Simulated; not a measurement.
BPO$_{4}$: hydrostatic pressure series

Theory: DFT PBEsol, scalar-relativistic, plane waves, PAW. (420 eV cutoff, 8×8×8 k-mesh, Gaussian smearing of 0.02 eV, no spin polarisation)

Reference structure (relaxed):

```xyz
6
Lattice="-2.1886 2.1886 3.3334 2.1886 -2.1886 3.3334 2.1886 2.1886 -3.3334" Properties=species:S:1:pos:R:3 pbc="T T T"
B     2.1886    0.0000    1.6667
P     0.0000    0.0000    0.0000
O     1.1349    0.6037    0.8466
O     0.6037    3.2423   -0.8466
O     1.0537    1.5849    4.1800
O     1.5849   -1.0537    2.4869
```

Cell and atoms are relaxed at each pressure within the symmetry of the start, at zero temperature, so transitions that lower the symmetry aren't seen. The k-mesh given is that at zero pressure and may differ at others. a, b and c are the lengths of the cell vectors above. Gaps are Kohn–Sham gaps over the whole zone.

Pressures computed: -2, 2, 5, 10, 20, 40 GPa.

Q: At which pressure does the cell have a = 4.597, b = 4.597 and c = 4.597 Å?

A: About -2 GPa, where V/V0 = 1.041 and the gap is 7.21 eV.

Cost: 7 runs of about 6 core-minutes in all, on Intel Xeon 6975P-C (Granite Rapids) (shared hosts).